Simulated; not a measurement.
## Relaxation of SrTl

All numbers below come from DFT r2SCAN, scalar-relativistic, plane waves, PAW. Run with 500 eV cutoff, 10×10×10 k-mesh, Gaussian smearing of 0.10 eV, no spin polarisation.

What was changed: biaxial strain in the a-b plane, c and atoms relaxed: +3.0 %.

Spin–orbit coupling is left out, which can shift energies with elements as heavy as these.

Command:

```bash
dft run input.yaml --threads 1 --pin off --max-ram 1331MiB --backend cpu --events-out ev --progress --plain --runs-dir out
```

Input:

```yaml
crystal:
  lattice:
    - [4.1893872744, 0.0, 0.0]
    - [0.0, 4.1893872744, 0.0]
    - [0.0, 0.0, 3.9941536927]
  atoms:
    - { symbol: Sr, position: [0.0, 0.0, 0.0] }
    - { symbol: Tl, position: [0.5, 0.5, 0.5] }
basis:
  ecutwfc: 500
kpoints:
  mp_grid: { grid: [10, 10, 10] }
hamiltonian:
  xc: r2scan
scf:
  occupations: { method: gaussian, width: 0.1 }
output:
  forces: true
  stress: true
  eigenvalues: true
  write_density: true
  write_potential: true
  elf: true
  volumetric_format: npy
relax:
  adjacent_minimum: "off"
  f_tol: 0.008
  max_steps: 40
  cell: { stress_tol: 0.015, fix: [a, b, gamma] }
```

F is the free energy. Steps run on the plane waves of an earlier cell, but the last one, and at times one on the way, on a freshly chosen basis, so a repeated geometry can differ a little in energy. The held parts of the cell keep their stress, so P needn't end at zero.

Steps:

| step | F − F(1) (eV) | largest force component (eV/Å) | V (Å³/atom) | P (GPa) |
| --- | --- | --- | --- | --- |
| 1 | 0.0000 | 0.000 | 35.051 | -1.11 |
| 2 | -0.0003 | 0.000 | 34.939 | -1.04 |
| 3 | -0.0005 | 0.000 | 34.784 | -0.93 |
| 4 | -0.0005 | 0.000 | 34.784 | -0.93 |

Relaxed structure:

```yaml
crystal:
  lattice:
    - [4.18939, 0.00000, 0.00000]
    - [0.00000, 4.18939, 0.00000]
    - [0.00000, 0.00000, 3.96382]
  atoms:
    - { symbol: Sr, position: [0.00000, 0.00000, 0.00000] }
    - { symbol: Tl, position: [0.50000, 0.50000, 0.50000] }
```

Symmetry: P4/mmm, No. 123, tetragonal system. Conventional cell: a = 4.189 Å, b = 4.189 Å, c = 3.964 Å, α = 90.00°, β = 90.00°, γ = 90.00°. Around Sr (site symmetry 4/mmm) lie 8 Tl at 3.56 Å and 2 Sr at 3.96 Å. Tl (site symmetry 4/mmm) has 8 Sr at 3.56 Å and 2 Tl at 3.96 Å as nearest neighbours.

The run converged. The run took about 80 core-seconds.